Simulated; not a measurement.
## How far is PAW off for CuO?

```
Cu O
1.0
     2.34465   -1.71340    0.00000
     2.34465    1.71340    0.00000
    -0.86055    0.00000    5.05944
Cu O
2 2
Cartesian
  1.1723 0.8457 0.0000
  0.7421 -0.8457 2.5297
  2.0724 -0.2841 1.2836
  1.6421 0.2841 3.8133
```

Atoms are numbered in the order listed.

The cell comes from COD entry 9016057, which wasn't checked; take it as a given geometry.

Methods: DFT, PBE, PAW with the program's default frozen-core files, scalar-relativistic; DFT, PBE, all-electron LAPW, scalar-relativistic.

For PAW: a Γ-centred 15×15×8 k mesh, Fermi–Dirac smearing of 0.03 eV, cutoff 420 eV, no spin polarisation. LAPW targets a basis error of 0.5 meV/atom. The runs share mesh, smearing and spin set-up. Plane-wave (PAW) pressures include the program's estimate of the Pulay term.

Stress and pressure are positive in compression.

Levels count from the Fermi level.

```
                       quantity     PAW    LAPW
                 pressure (GPa)    5.69    5.67
                stress xx (GPa)    5.46    5.47
                stress yy (GPa)    6.68    6.62
                stress zz (GPa)    4.94    4.92
                stress xz (GPa)   -1.71   -1.75
         force on Cu1, x (eV/Å)  -0.627  -0.628
          force on O3, x (eV/Å)   0.627   0.628
 highest filled level at Γ (eV)  -1.651  -1.654
   lowest empty level at Γ (eV)   0.206   0.204
highest filled level at M2 (eV)  -0.413  -0.409
  lowest empty level at M2 (eV)   5.184   5.168
highest filled level at C2 (eV)  -1.280  -1.295
  lowest empty level at C2 (eV)   0.885   0.886
```

PAW's pressure differs from the LAPW value by +0.03 GPa.

Of two timed runs behind this (inputs of 4 atoms), the shorter took 1.8 min of wall time and the longer 16 min, on one thread of Arm Neoverse V1. Launch command: `dft run input.yaml --threads 1 --pin off --max-ram 3072MiB --backend cpu --events-out ev --progress --plain --runs-dir out`. The hosts were shared with other jobs. The program was a development build.
